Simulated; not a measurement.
## Structures of Ag3SI: which is lowest?

Plane-wave DFT with scalar-relativistic PAW potentials, cutoff 420 eV, Γ-centred meshes chosen by cell and gap, Gaussian smearing with energies taken to zero width. Every cell was relaxed (cell and atoms) in a run of its own, within the symmetry of its start. Functional: PBE.

Relaxed structures (starts from databases or built by putting these elements on another compound's sites):
A. Pm-3m, 5 atoms in the computed cell, a = 4.993 Å; sites (symmetry × multiplicity) Ag 4/mm.m × 3, S m-3m × 1, I m-3m × 1; start: database
B. R3, 5 atoms in the computed cell, a = 6.967 Å, c = 8.595 Å; sites (symmetry × multiplicity) Ag 1 × 9, S 3. × 3, I 3. × 3; start: database
C. P4mm, 5 atoms in the computed cell, a = 4.429 Å, c = 6.832 Å; sites (symmetry × multiplicity) Ag 2mm. × 2 + 4mm × 1, S 4mm × 1, I 4mm × 1; start: built

Problem. Rank them by energy. Could pressure change the order?

Solution.
| structure | group | E − E(lowest) (meV/atom) | V (Å³/atom) | gap on mesh (eV) |
| --- | --- | --- | --- | --- |
| B | R3 | 0.0 | 24.09 | 0.54 |
| A | Pm-3m | 50 | 24.90 | 0.63 |
| C | P4mm | 51 | 26.81 | 0.48 |

B is lowest, 50 meV/atom under A. The lowest is also the densest of these, so pressure wouldn't bring one of the others in at first order. Other structures may lie lower than all of these, and vibrations aren't counted.

Spin-orbit coupling is left out, which matters for the bands of heavy elements.

Run times: 3 timed runs behind this (PBE cell relaxation; inputs of 5 atoms) took 15 s to 4.7 min of wall time each, on one thread of Arm Neoverse V1 or Arm Neoverse V2. Launch command: `dft run input.yaml --threads 1 --pin off --max-ram 2560MiB --backend cpu --events-out ev --progress --plain --runs-dir out`. The hosts were shared with other jobs. The program was a development build.
